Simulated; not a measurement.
Input and command of a calculation (plane waves; scalar-relativistic PAW potentials unless the input names others):

```yaml
crystal:
  lattice:
    - [0.0, 1.9467225522, 1.9467225522]
    - [1.9467225522, 0.0, 1.9467225522]
    - [1.9467225522, 1.9467225522, 0.0]
  atoms:
    - { symbol: Re, position: [0.0, 0.0, 0.0] }
basis:
  ecutwfc: 500
kpoints:
  mp_grid: { grid: [18, 18, 18] }
hamiltonian:
  xc: r2scan
scf:
  occupations: { method: gaussian, width: 0.1 }
  max_iter: 60
output:
  forces: true
  eigenvalues: true
  stress: true
total_charge: -4
```

```bash
dft run input.yaml --threads 1 --pin off --max-ram 2560MiB --backend cpu --events-out ev --progress --plain --runs-dir out
```

Abridged log:
```
Basis set: ecut = 500 eV, 339 PW (Γ), exchange–correlation on 96×96×96 points (64 copies of the dense FFT grid, shifted against one another)
Bands: 14, of which v1, the nominal top of the filled ones, is band 10 counted from 1 (9 counted from 0)
Symmetry: 48 space group operations
k-points: 195 of 5832
SCF iter   1: F=—  HF=-10790.170737 eV  |F-HF|=—  |Δ(HF+E_count)|=         —  Δρ=5.72e-1  dr2=4.38e1  dr2_τ=1.60e0  ethr=1.77e-3  ⟨swp⟩=4.2  Hψ=12717  notcnv=0
SCF iter   2: F=—  HF=-10775.300969 eV  |F-HF|=—  |Δ(HF+E_count)|=    1.49e1  Δρ=2.59e-1  dr2=8.66e0  dr2_τ=6.51e-1  ethr=1.77e-3  ⟨swp⟩=3.2  Hψ=8079  notcnv=0  defer=54
SCF iter   3: F=—  HF=-10772.855057 eV  |F-HF|=—  |Δ(HF+E_count)|=    2.45e0  Δρ=1.61e-2  dr2=2.32e-2  dr2_τ=1.97e-2  ethr=1.77e-3  ⟨swp⟩=3.5  Hψ=7780  notcnv=0  defer=51
SCF iter   4: F=—  HF=-10772.929209 eV  |F-HF|=—  |Δ(HF+E_count)|=   7.42e-2  Δρ=6.42e-3  dr2=5.98e-3  dr2_τ=8.85e-4  ethr=1.22e-4  ⟨swp⟩=2.2  Hψ=6343  notcnv=0  defer=54
SCF iter   5: F=—  HF=-10772.927598 eV  |F-HF|=—  |Δ(HF+E_count)|=   1.61e-3  Δρ=1.72e-3  dr2=2.71e-4  dr2_τ=2.38e-5  ethr=3.15e-5  ⟨swp⟩=2.5  Hψ=3789  notcnv=0  defer=54
SCF iter   6: F=—  HF=-10772.927574 eV  |F-HF|=—  |Δ(HF+E_count)|=   2.46e-5  Δρ=1.29e-4  dr2=1.87e-6  dr2_τ=3.46e-7  ethr=1.43e-6  ⟨swp⟩=2.0  Hψ=4463  notcnv=0  defer=54
SCF iter   7: F=—  HF=-10772.927574 eV  |F-HF|=—  |Δ(HF+E_count)|=   5.68e-7  Δρ=1.11e-5  dr2=1.07e-8  dr2_τ=5.87e-9  ethr=5.26e-10  ⟨swp⟩=7.6  Hψ=15085  notcnv=0
SCF iter   8: F=-10772.927574 eV  HF=-10772.927574 eV  |F-HF|=3.27e-11  |Δ(HF+E_count)|=   2.22e-9  Δρ=5.36e-7  dr2=4.05e-11  dr2_τ=2.75e-11  ethr=5.64e-11  ⟨swp⟩=2.0  Hψ=8590  notcnv=0
SCF 1 converged in 8 iterations: F = -10772.927574 eV  dr2 = 4.05e-11
SCF converged after 8 iterations
Free energy (F): -10772.927574 eV
Harris-Foulkes:  -10772.927574 eV  (|F-HF|=3.27e-11)
Internal energy: -10772.924424 eV  (E = F + TS)
E sigma→0 (E₀):  -10772.925999 eV
Entropy (-TS):   -0.003150 eV (-3.150 meV/atom)
Fermi energy:    30.360570 eV
--- Forces (eV/Å), atoms counted from 1 ---
  atom   1  Re     0.00000000     0.00000000     0.00000000
--- Stress (GPa, compression-positive) ---
      -64.080012       0.000000       0.000000
        0.000000     -64.080012       0.000000
        0.000000       0.000000     -64.080012
  P = ⅓ Tr σ = -64.0800 GPa (-640.800 kbar)
```

Question: What should be changed?

Answer: The fault is a net charge on a solid that should be neutral, 4 electrons a cell too many, offset by a uniform background, so that energy and pressure hang on that convention (total_charge: not typed → -4, the first being the value of the sound run). Setting it back cures it. The run converged all the same, with a total energy on another zero, pressure -64.08 GPa (with the neutralising background of the charged cell), largest force 0.000 eV/Å, no gap on the mesh, so convergence alone doesn't show that an input is right. A reference run from the same start on usual settings converged with pressure -0.01 GPa, largest force 0.000 eV/Å, no gap on the mesh.

It took 6.3 s on 1 thread of Arm Neoverse V2 (shared host), peak memory 0.36 GiB.